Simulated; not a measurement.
**What moves the field gradients of La2CN3Cl?**

Cell of run 1: a measured structure from the Crystallography Open Database (COD), taken as it stands.

Space group Cmmm (No. 65); a = 9.6345, b = 13.3914, c = 3.9568 Å.

| site | Wyckoff | site symmetry | x | y | z |
| --- | --- | --- | --- | --- | --- |
| La1 | 4i | m2m | 0.5000 | 0.8613 | 0.0000 |
| La3 | 4h | 2mm | 0.2111 | 0.0000 | 0.5000 |
| C | 4f | ..2/m | 0.2500 | 0.2500 | 0.5000 |
| N7 | 4g | 2mm | 0.3434 | 0.0000 | 0.0000 |
| N9 | 8q | ..m | 0.6713 | 0.8226 | 0.5000 |
| Cl | 4i | m2m | 0.5000 | 0.6222 | 0.0000 |

One atom of each set is listed; the run and its k-mesh use a cell of 14 atoms with edges of 8.25, 8.25, 3.96 Å.

Relaxed positions (PBE, cell held):

La1 (0.5000, 0.8617, 0.0000)
La3 (0.2122, 0.0000, 0.5000)
C (0.2500, 0.2500, 0.5000)
N7 (0.3440, 0.0000, 0.0000)
N9 (0.6719, 0.8229, 0.5000)
Cl (0.5000, 0.6222, 0.0000)

All runs are DFT with the program (plane waves and PAW, scalar-relativistic unless spin–orbit coupling is named, Γ-centred meshes, Fermi–Dirac smearing where given) in this cell.

Run 1: PBE, gradients read without the response of the cores, atoms as given; 420 eV, 4×4×7 k-points, smearing 0.02 eV.
Run 2: PBE, gradients read without the response of the cores, atoms relaxed; 420 eV, 4×4×7 k-points, smearing 0.02 eV.
Run 3: r2SCAN, gradients read without the response of the cores, at the relaxed atoms; 500 eV, 4×4×7 k-points, smearing 0.02 eV.

```
run  La1 V_zz (η)   La3 V_zz (η)    C V_zz (η)  N9 V_zz (η)  Cl V_zz (η)
  1  -8.19 (0.38)  -15.21 (0.28)  -3.35 (0.06)  1.61 (0.32)  1.47 (0.04)
  2             ?              ?             ?            ?            ?
  3  -8.54 (0.42)  -14.72 (0.39)  -3.85 (0.05)  1.83 (0.27)  1.59 (0.26)
```

V_zz in 10²¹ V/m²; 5 of the 6 sets of like atoms are followed.

(1) Estimate the row of run 2.

Answers

(1) La1: -8.30 (0.48); La3: -14.99 (0.33); C: -3.35 (0.06); N9: 1.63 (0.30); Cl: 1.42 (0.00). It lies nearest to run 1, from whose tensors on these sites it differs by 0.49 at most (largest principal value of the difference, on La3). Taken one at a time, the functional (r2SCAN with its higher cutoff) moves the tensors on these sites by up to 0.50 (largest principal value of the change, on La3), the positions of the atoms (as given or relaxed) by 0.49 (La3).

Without spin–orbit coupling (the program notes it for La) the gradients can shift by some per cent, and by up to a factor of two, as the program warns. In run 3 the atoms aren't at the calculated equilibrium (largest force 0.68 eV/Å).

Run times: 3 timed runs behind this (inputs of 14 atoms) needed 27 to 79 s of wall time each, on one thread of Intel Xeon 6975P-C (Granite Rapids). Launch command: `dft run input.yaml --threads 1 --pin off --max-ram 3072MiB --backend cpu --events-out ev --progress --plain --runs-dir out`. The hosts were shared, and the program was a development build.
